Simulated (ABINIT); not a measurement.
Runs of ABINIT 10.8.3 (patched build) on Li2O. The structure is cubic, space group Fm-3m (No. 225). The conventional cell has a = 4.654 Å, b = 4.654 Å, c = 4.654 Å, α = 90.00°, β = 90.00°, γ = 90.00°. Around O (site symmetry m-3m) lie 8 Li at 2.02 Å. Li (site symmetry -43m) is surrounded by 4 O at 2.02 Å. The cell comes from a database or a generator and needn't be the stable form of this composition.

| task | level | potentials or basis | k mesh | cutoff (eV) | fine-grid cutoff | most SCF steps | thinning of the exchange mesh (fockdownsampling) | SCF scheme (iscf) | dispersion computed by | other keys | gap on the mesh (eV) | pressure (GPa) | V0 of scaled cells (Å³/atom) | B0 (GPa) |
| --- | --- | --- | --- | --- | --- | --- | --- | --- | --- | --- | --- | --- | --- | --- |
| equation of state | SOGGA | JTH PAW PBE v2.0 | 10 × 10 × 10 | 626 | 1224.51 eV | - | - | - | - | - | - | - | 8.04 | 84 |
| equation of state | PW91 | JTH PAW PBE v2.0 | 10 × 10 × 10 | 626 | 1224.51 eV | - | - | - | - | - | - | - | 8.27 | 80 |
| single point | HSE06 | SPMS NC PBE v1.0 | 8 × 8 × 8 | 789 | - | 60 | 2 × 2 × 2 | 7 | - | iscf = 7 | 6.49 | - | - | - |
| band structure | BP86 | JTH PAW PBE v2.0 | 10 × 10 × 10 | 626 | 1224.51 eV | - | - | - | - | - | 5.04 | -1.3 | - | - |
| band structure | PBEsol | JTH PAW PBE v2.0 | 10 × 10 × 10 | 626 | 1224.51 eV | - | - | - | - | - | 4.78 | -4.0 | - | - |
| equation of state | rPW86PBE | JTH PAW PBE v2.0 | 10 × 10 × 10 | 626 | 1224.51 eV | - | - | - | - | - | - | - | (b) | 79 |
| equation of state | RPBE+D4 | JTH PAW PBE v2.0 | 10 × 10 × 10 | 626 | 1224.51 eV | - | - | - | dftd4 4.3.1 | - | - | - | (a) | 77 |

Alike in all rows: no spin polarisation; cell as given; smearing fermi-dirac 0.05 eV.

Q: Fill in the values left out.

A: (a) 8.25; (b) 8.38.

Caveats: the PAW data sets were made with another functional, which shifts forces and pressure a little (some runs); pressures at fixed basis lie under the slope of the energies (some runs); Libxc's HSE differs a little from that of other programs (some runs); the potentials were made for another functional, which shifts forces and pressure (some runs).

A k mesh can miss the band edges.

Runs at the PBE level aren't shown here.

Wall time of the runs with 3 atoms in the input: BP86 band structure, 34 s on one thread; PBEsol band structure, 36 s on one thread; rPW86PBE equation of state, 1.7 min on one thread; PW91 equation of state, 1.7 min on one thread; SOGGA equation of state, 1.9 min on one thread; RPBE+D4 equation of state, 2 min on one thread; HSE06 single point, 9.2 min on 4 MPI ranks. They ran on Arm Neoverse V1 or Arm Neoverse V2. Launch command of the longest: `mpirun --bind-to none -np 4 abinit run.abi > log 2>&1`. This isn't a like-for-like benchmark. The hosts were shared with other jobs.
